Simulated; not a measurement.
The system is MnPt3.

```
Pt Mn
1.0
     3.90000    0.00000    0.00000
     0.00000    3.90000    0.00000
     0.00000    0.00000    3.90000
Pt Mn
3 1
Direct
  0.50000 0.50000 0.00000
  0.50000 0.00000 0.50000
  0.00000 0.50000 0.50000
  0.00000 0.00000 0.00000
```

Base run:

```yaml
Program: an electronic-structure code
Functional: PBEsol
Potentials_or_basis: built-in PAW
Cutoff: "420 eV (not typed: the program's choice for these potentials)"
k_mesh: 6 × 6 × 6
Occupations: fermi-dirac, width 0.05 eV
Spin: collinear spin, ferromagnetic start
Starting_moments: "[0.0, 0.0, 0.0, 2.0] μB"
Fixed_moment: 2 μB
```

Its results: pressure -8.2 GPa; site moments Pt -0.28; Mn +2.87 μB.

The run is repeated on the same cell with these changes: fixed moment from 2 μB to 3 μB; moments at the start from [0.0, 0.0, 0.0, 2.0] to [0.0, 0.0, 0.0, 3.0]. What comes out?

Pressure -4.8 GPa; site moments Pt -0.20; Mn +3.64 μB.

Caveats: the total moment is fixed, so each spin has its own Fermi level; the PAW data sets come from PBE, with cores solved anew for the run's functional, which leaves a small shift of forces and pressure; the thresholds are loose for stress.

Time and hardware: of two timed runs behind this (PBEsol single point; inputs of 4 atoms), the shorter needed 8.2 s of wall time and the longer 9.2 s, on 2 threads of Intel Xeon at 2.5 GHz (Skylake/Cascade Lake). The hosts were shared, and the program was a development build.
